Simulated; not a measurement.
# AlN: the effect of functional

AlN:

```xyz
2
Lattice="0.0000 2.0209 2.0209 2.0209 0.0000 2.0209 2.0209 2.0209 0.0000" Properties=species:S:1:pos:R:3 pbc="T T T"
Al    2.0209    2.0209    2.0209
N     0.0000    0.0000    0.0000
```

Measurements of this composition are mostly on another form, of space group No. 186.

The cell isn't the ideal one: volume scaled by 0.98.

Alike in all runs:

| Property | Result |
| --- | --- |
| Program | unnamed code |
| Task | single point |
| Potentials or basis | all-electron LAPW, scalar-relativistic |
| Cutoff | 327 eV (chosen from the basis error) |
| Basis error allowed | 0.001 eV/atom |
| k mesh | 11 × 11 × 11 |
| Occupations | fermi-dirac, width 0.05 eV |
| Spin | no spin polarisation |

```tsv
functional	gap on the mesh (eV)	pressure (GPa)
LDA	4.60	-6.0
PBEsol	4.69	0.7
r2SCAN	?	?
```

Task: What does the run with functional r2SCAN give?

Result: gap on the mesh 5.63 eV; pressure -0.6 GPa.

Caveats: an odd mesh through Γ misses points on the zone boundary, where band edges often lie.

Runs at the PBE level aren't shown here.

Wall time of the runs with 2 atoms in the input: LDA single point, 2.8 s; PBEsol single point, 3 s; r2SCAN single point, 3.7 s. They ran on one thread of Intel Xeon 6975P-C (Granite Rapids). This isn't a like-for-like benchmark. The hosts were shared with other jobs. The program was a development build.
